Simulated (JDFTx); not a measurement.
## YSb under changes of volume

One of the cells (29.647 Å³/atom); the others are scaled copies at fixed shape and fractional positions:

```
CELL_PARAMETERS angstrom
0.00000 3.09500 3.09500
3.09500 0.00000 3.09500
3.09500 3.09500 0.00000
ATOMIC_POSITIONS crystal
Sb 0.00000 0.00000 0.00000
Y 0.50000 0.50000 0.50000
```

```yaml
Program: JDFTx 1.7.0 (patched build)
Functional: r2SCAN
Potentials_or_basis: SG15-PBE-1.2 with smoothed tails
Cutoff: 1088 eV
Density_cutoff: 8708 eV
k_mesh: 5 × 5 × 5
Occupations: fermi-dirac, width 0.05 eV
Spin: no spin polarisation
```

```tsv
volume (Å³/atom)	energy over the lowest point (meV/atom)	pressure (GPa)
27.868	16.23	3.8
28.461	5.19	2.1
29.054	0.00	0.6
29.647	0.09	-0.7
30.240	4.93	-1.9
30.833	14.09	-3.0
31.426	?	?
```

**Question.** What does the run at 31.426 Å³/atom give?

**Answer.** Energy over the lowest point 27.15 meV/atom; pressure -4.0 GPa.

Worked out: A Birch-Murnaghan fit of order 3 (a polynomial in V^(-2/3)) to the other rows has its minimum at 29.34 Å³/atom with B0 = V·E''(V) = 67 GPa and B' = 4.0. It gives 27.13 meV/atom at 31.426 Å³/atom, against the run's 27.15, and -dE/dV = -4.0 GPa, against -4.0.

Energies are extrapolated to zero smearing.

Caveats: the potentials were made for another functional, which shifts forces and pressure.

Time and hardware: 7 timed runs behind this (r2SCAN equation of state; inputs of 2 atoms) took 2 to 2.9 min of wall time each (median 2 min), on 2 threads of Arm Neoverse V1. Launch command: `jdftx -c 2 -i YSb.in -o YSb.out`. The hosts were shared, so the times are rough.
